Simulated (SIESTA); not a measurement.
**In2Se3 under changes of volume**

One of the cells (27.011 Å³/atom); the others are scaled copies at fixed shape and fractional positions:

```
In Se
1.0
     3.97541    0.00000    0.00000
     1.98610    3.44403    0.00000
     0.01644    0.02833    9.86408
In Se
2 3
Direct
  0.66685 0.66583 0.18963
  0.33315 0.33417 0.81037
  0.66656 0.66882 0.67635
  0.33344 0.33118 0.32365
  0.00000 0.00000 0.00000
```

The cell comes from a database or a generator and needn't be the stable form of this composition.

- Program: SIESTA 5.4.2
- Functional: LDA
- Potentials or basis: PseudoDojo 0.4 standard (LDA files)
- Basis: DZP (energy shift 0.003 Ry; two zetas on semicore shells)
- Grid cutoff: 500 Ry
- Energy shift: 0.003 Ry
- k mesh: 6 × 6 × 2
- Occupations: fermi-dirac, width 0.05 eV
- Spin: no spin polarisation

```csv
volume (Å³/atom),energy over the lowest point (meV/atom),pressure (GPa),largest force (eV/Å)
25.390,4.70,2.2,0.624
25.930,0.00,0.7,0.426
26.470,?,?,?
27.011,4.25,-1.8,0.122
27.551,12.23,-2.9,0.081
28.091,23.60,-3.8,0.226
28.631,37.98,-4.7,0.359
```

Q: What does the run at 26.470 Å³/atom give?

A: Energy over the lowest point 0.01 meV/atom; pressure -0.6 GPa; largest force 0.243 eV/Å.

Worked out: A Birch-Murnaghan fit of order 3 (a polynomial in V^(-2/3)) to the other rows has its minimum at 26.20 Å³/atom with B0 = V·E''(V) = 64 GPa and B' = 4.4 at fixed shape and positions, which overstates the stiffness. It gives 0.01 meV/atom at 26.470 Å³/atom, against the run's 0.01, and -dE/dV = -0.7 GPa, against -0.6.

Energies are extrapolated to zero smearing.

Caveats: the basis of atomic orbitals isn't converged, which shifts pressures, moduli and gaps.

Time and hardware: 7 timed runs behind this (LDA single point; inputs of 5 atoms) took 60 to 70 s of wall time each (median 63 s), on one thread of Arm Neoverse V2. Launch command of the longest: `siesta < In2Se3.fdf > In2Se3.out 2>&1`. The hosts were shared with other jobs, which can slow a run.
